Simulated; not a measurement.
Ti3Sn:

```
CELL_PARAMETERS angstrom
0.00000 3.30520 3.30520
3.30520 0.00000 3.30520
3.30520 3.30520 0.00000
ATOMIC_POSITIONS crystal
Sn 0.50000 0.50000 0.50000
Ti 0.00000 0.00000 0.00000
Ti 0.25000 0.25000 0.25000
Ti 0.75000 0.75000 0.75000
```

Measurements of this composition are mostly on another form, of space group No. 194.

| Property | Result |
| --- | --- |
| Program | unnamed code |
| Task | single point |
| Functional | PBEsol |
| Potentials or basis | built-in PAW |
| Cutoff | 420 eV (not typed: the program's choice for these potentials) |
| k mesh | 7 × 7 × 7 |
| Occupations | fermi-dirac, width 0.05 eV |
| Spin | no spin polarisation |

On this cell: pressure -5.2 GPa; largest force zero by symmetry; band gap on the k mesh none (metal or under the smearing width).

The same run follows on a disturbed copy (atoms moved at random, drawn with an rms of 0.05 Å):

```xyz
4
Lattice="0.0000 3.3052 3.3052 3.3052 0.0000 3.3052 3.3052 3.3052 0.0000" Properties=species:S:1:pos:R:3 pbc="T T T"
Sn    3.2564    3.2591    3.2893
Ti    0.0287    0.0258    0.0197
Ti    1.6122    1.6619    1.7088
Ti    4.9200    4.9660    4.9652
```

Problem. What changes?

Solution. The energy (extrapolated to zero smearing) moves by +8.5 meV/atom; pressure -5.0 GPa; largest force 0.621 eV/Å; band gap on the k mesh none (metal or under the smearing width).

Forces in eV/Å, atoms in the order of the input:
```
Sn   0.112  0.465  0.397
Ti  -0.251 -0.062  0.046
Ti   0.047 -0.213 -0.338
Ti   0.092 -0.190 -0.105
```

Stress tensor (GPa, compression positive):
```
-4.95  0.71  0.02
 0.71 -4.93  0.09
 0.02  0.09 -5.01
```

Caveats: the PAW data sets come from PBE, with cores solved anew for the run's functional, which leaves a small shift of forces and pressure.

Of two timed runs behind this (PBEsol single point; inputs of 4 atoms), the shorter took 1.9 s of wall time and the longer 21 s, on one thread of Intel Xeon at 2.3 GHz. Launch command: `dft run input.yaml --threads 1 --pin off --max-ram 3584MiB --backend cpu --events-out ev --progress --plain --runs-dir out`. The hosts were shared, so the times are rough. The program was a development build.
